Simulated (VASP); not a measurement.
Write the native input for VASP 6.6.1 that does the following.

```
Task                   : single point
Functional             : PBEsol
Potentials or basis    : VASP PAW PBE potentials, release 64 (Sn_d, S)
Cutoff                 : 520 eV
k mesh                 : 7 × 6 × 1
Occupations            : gaussian, width 0.03 eV
Spin                   : no spin polarisation
Dipole correction      : yes
Further INCAR settings : ALGO = Fast; EDIFF = 1e-06
```

The structure of SnS lies in POSCAR:

```
SnS                                     
1.0
    3.9856080000      0.0000000000      0.0000000000
    0.0000000000      4.2298580000      0.0000000000
    0.0000000000      0.0000000000     29.0217675300
  Sn              S             
     6     6
Direct
     0.7500000000000000    0.8994625027467984    0.2597720842745371
     0.2500000000000000    0.3942049580237236    0.3582746852024382
     0.7500000000000000    0.6076474798199157    0.4497970894045031
     0.2500000000000000    0.1076474798199157    0.5502029105954969
     0.7500000000000000    0.8942049580237237    0.6417253147975619
     0.2500000000000000    0.3994625027467984    0.7402279157254631
     0.2500000000000000    0.4693680379048100    0.2691689643230235
     0.7500000000000000    0.9704302165212602    0.3483453593275259
     0.2500000000000000    0.0232698049834889    0.4604901233171422
     0.7500000000000000    0.5232698049834891    0.5395098766828577
     0.2500000000000000    0.4704302165212600    0.6516546406724743
     0.7500000000000000    0.9693680379048100    0.7308310356769764
```

One way to write it, as run:

INCAR

```
ALGO = Fast ; DIPOL = 0.5 0.5 0.500
EDIFF = 1E-6 ; ENCUT = 520
GGA = PS ; ICORELEVEL = 1
IDIPOL = 3 ; ISIF = 2
ISMEAR = 0 ; KPAR = 4
LASPH = T ; LCHARG = F
LDIPOL = T ; LREAL = F
LVACPOTAV = T ; LVHAR = T
LWAVE = F ; NELM = 80
PREC = Accurate ; SIGMA = 0.03
```

KPOINTS

```
k-points
0
Gamma
  7 6 1
```

Potentials or basis: VASP PAW PBE potentials, release 64 (Sn_d, S).

Launch:

```sh
$ cat potpaw_PBE.64/Sn_d/POTCAR potpaw_PBE.64/S/POTCAR > POTCAR
$ mpirun -np 4 vasp_std > vasp.out
```

It gave:

| Property | Result |
| --- | --- |
| Largest force | 0.017 eV/Å |
| Band gap on the k mesh | 0.96 eV, indirect (least direct gap 1.31 eV) |
| Ionisation potential of the upper face | 4.38 eV |

Caveat: the PAW data sets were made with another functional, which shifts forces and pressure a little; spin-orbit coupling is left out, which moves the levels of the heavy elements.

Run time: 3.3 min on 4 MPI ranks on Intel(R) Xeon(R) 6975P-C (Granite Rapids) (shared host), peak memory 0.71 GiB a rank.
